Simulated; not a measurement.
**In on a Ti site in BaTiO3, calculated**

Level of theory: PBE, collinear spin, scalar-relativistic; plane waves to 420 eV (PAW set soft_2), k-mesh 2×2×2 shifted by half a step.

The relaxed host crystal (Kohn–Sham gap 2.39 eV):

```yaml
crystal:
  lattice:
    - [3.97250, 0.00000, 0.00000]
    - [0.00000, 2.89044, 2.91539]
    - [0.00000, -2.89044, 2.91539]
  atoms:
    - { symbol: Ba, position: [0.00000, 0.00828, 0.00828] }
    - { symbol: Ti, position: [0.50000, 0.52446, 0.52446] }
    - { symbol: O, position: [0.50000, 0.97317, 0.48994] }
    - { symbol: O, position: [0.50000, 0.48994, 0.97317] }
    - { symbol: O, position: [0.00000, 0.48406, 0.48406] }
```

Supercell of 30 atoms, rows of the matrix [[1,-1,-1],[-1,-1,-1],[0,1,-2]] times the cell vectors; In on a Ti site at (0.500, 0.524, 0.524) in fractions of the cell above. Atoms are relaxed at the host's cell. The cell loses 1 of its 6 Ti, so this is a heavily doped crystal.

Distances from the In atom (Å), by shell of the perfect crystal:

| shell | perfect crystal | relaxed, charge 0 |
| --- | --- | --- |
| 2 O | 1.85 | 2.17 (2.16 to 2.19) |
| 2 O | 2.00 | 2.10 |
| 2 O | 2.27 | 2.22 |

```
charge  moment of the cell (μB)  moment on In (μB)  gap of the cell on the mesh (eV)                                carriers
     0                     0.50               0.00                              0.00  in a band of the host or near its edge
```

On this mesh the host's own supercell has a gap of 2.59 eV.

At charge 0 a carrier lies in a band of the host or at its edge (levels aligned by the semicore states), so it isn't shown to be bound to the defect (semilocal functionals spread carriers too far and can miss a bound one), and no level is taken from that state.

No formation energy is given, since the neutral cell holds a carrier in a band.

Caveats: semilocal functionals make gaps too small, which shifts levels too; small supercell, so energies and levels can be off by tenths of an eV; the atoms kept the symmetry of the start, so a distorted state could lie lower.

Run times: 5 of the runs behind this needed 5.1 s to 2.4 min of wall time each (median 18 s), on 8 threads of Arm Neoverse V1. Among them: PBE single point (30 atoms), 5.6 s; PBE cell relaxation (5 atoms), 18 s; PBE phonon run, 30 s; PBE relaxation (30 atoms), 2.4 min. Launch command: `dft run input.yaml --threads 8 --pin off --max-ram 16384MiB --backend cpu --events-out ev --progress --plain --runs-dir out`. This isn't a like-for-like benchmark. The machines were shared, so the times are rough. The program was a development build.
